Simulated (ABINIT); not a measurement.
Runs of ABINIT 10.8.3 (patched build) on SrAs2Pd2. Symmetry: I4/mmm, No. 139, tetragonal system. The conventional cell has a = 4.398 Å, b = 4.398 Å, c = 10.309 Å, α = 90.00°, β = 90.00°, γ = 90.00°. Pd (site symmetry -4m2) is surrounded by 4 As at 2.56 Å. Sr (site symmetry 4/mmm) has 8 As at 3.36 Å and 8 Pd at 3.39 Å as nearest neighbours. As (site symmetry 4mm) is surrounded by 1 As at 2.55 Å and 4 Pd at 2.56 Å. The cell is a database's computed one.

| level | potentials or basis | k mesh | gap on the mesh (eV) | pressure (GPa) | largest force (eV/Å) |
| --- | --- | --- | --- | --- | --- |
| LDA | JTH PAW LDA v2.0 | 5 × 5 × 5 | none | (b) | 0.33 |
| PBEsol | JTH PAW PBE v2.0 | 5 × 5 × 5 | none | (c) | 0.17 |
| LDA | JTH PAW LDA v2.0 | 4 × 4 × 4 | none | -5.7 | (a) |
| PBE | JTH PAW PBE v2.0 | 5 × 5 × 5 | none | 1.7 | 0.05 |
| PBEsol | JTH PAW PBE v2.0 | 4 × 4 × 4 | none | (d) | 0.32 |
| PBE | JTH PAW PBE v2.0 | 4 × 4 × 4 | none | 1.9 | 0.10 |

Alike in all rows: task single point; no spin polarisation; cell as given; cutoff (eV) 626; smearing fermi-dirac 0.05 eV; the mesh is coarse, so values aren't converged.

**Question.** Fill in the values left out.

**Answer.** (a) 0.46; (b) -5.8; (c) -3.0; (d) -2.8.

Caveats: all runs use coarse meshes; the PAW data sets were made with another functional, which shifts forces and pressure a little (some runs).

A k mesh can miss the band edges, and the runs leave out spin-orbit coupling on As, Pd, Sr.

A gap of «none» marks a metal or a gap under the smearing width.

Wall-clock times with 5 atoms in the input: PBE single point (2 runs), 3.9 to 7 min each; PBEsol single point (2 runs), 4.7 to 6.5 min each; LDA single point (2 runs), 4.4 to 7.2 min each. They ran on one thread of Arm Neoverse V1. Launch command: `abinit run.abi > log 2>&1`. The times give a sense of scale, and aren't a controlled comparison. The hosts were shared with other jobs.
